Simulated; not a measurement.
**PbS across functionals**

```
CELL_PARAMETERS angstrom
0.00000 2.96500 2.96500
2.96500 0.00000 2.96500
2.96500 2.96500 0.00000
ATOMIC_POSITIONS crystal
Pb 0.00000 0.00000 0.00000
S 0.50000 0.50000 0.50000
```

Atom numbers follow the list: Pb1, S2.

The cell is COD entry 9000001, as deposited and not checked against the literature; nothing was relaxed.

Spin–orbit coupling is left out, though it moves levels of the heavy atoms by tenths of an eV or more.

One fixed cell is solved with several functionals by all-electron LAPW, scalar-relativistically. A positive pressure means that the functional wants a larger cell.

Numerical set-up: a Γ-centred 8×8×8 k mesh, Fermi–Dirac smearing of 0.01 eV, basis error target 0.5 meV/atom, no spin polarisation.

Gaps under 0.4 eV may close at points that the mesh misses.

```json
{"setting": "PBE", "P (GPa)": "2.29", "gap over the k mesh and a high-symmetry path (eV)": "0.35", "lowest level at Γ above −25 eV, from the valence-band top or, without a gap, the Fermi level (eV)": "-16.84"}
{"setting": "LDA", "P (GPa)": "-2.53", "gap over the k mesh and a high-symmetry path (eV)": "0.22", "lowest level at Γ above −25 eV, from the valence-band top or, without a gap, the Fermi level (eV)": "-16.72"}
{"setting": "PBEsol", "P (GPa)": "-0.80", "gap over the k mesh and a high-symmetry path (eV)": "0.24", "lowest level at Γ above −25 eV, from the valence-band top or, without a gap, the Fermi level (eV)": "-16.77"}
{"setting": "r²SCAN", "P (GPa)": "1.36", "gap over the k mesh and a high-symmetry path (eV)": "0.61", "lowest level at Γ above −25 eV, from the valence-band top or, without a gap, the Fermi level (eV)": "-17.53"}
```

Cost: 4 timed runs behind this (inputs of 2 atoms) took 10 to 18 s of wall time each, on one thread (processor not recorded). The program was a development build.
